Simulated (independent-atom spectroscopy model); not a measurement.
## X-ray fluorescence of Nb₂N

Material: Nb₂N, density 8.059 g/cm³ (from a DFT-relaxed cell). Calculated with the Sherman equation for a thick sample under monochromatic light: primary fluorescence only, ideal detector. Only a fixed set of main lines is modelled (Kα, Kβ; from Sc Lℓ, Lη, Lα, Lβ1-4,6,15, Lγ1-3; from Gd Mα and Mβ, which are rough), and Siegbahn partners within 80 eV are merged at their weighted mean. Lines under 1 keV or 0.3 % are left out.

Input settings:

```yaml
task: "xrf"
elements: ["Nb", "N"]
counts: [2, 1]
density: 8.059   # g/cm^3
photon_energy: 12.0   # keV
incidence_angle: 45   # deg
take_off_angle: 45   # deg
```

Conditions: 12 keV photons, incidence 45°, take-off 45° from the surface.

```tsv
energy (keV)	assignment	relative intensity	depth (μm)
1.902	Nb Lℓ	2.8	0.86
1.996	Nb Lη	0.89	0.96
2.166	Nb Lα1,2	100.0	1.2
2.257	Nb Lβ1	38.3	1.3
2.312	Nb Lβ6	0.74	1.4
2.329	Nb Lβ3,4	20.3	1.4
2.367	Nb Lβ2,15	3.0	1.4
2.462	Nb Lγ1	0.35	0.47
2.664	Nb Lγ2,3	0.91	0.41
```

The depth is the 1/e sampling depth of each line in this geometry.

No peak is listed for N: its lines are not excited, lie outside the range or fall under the cut.
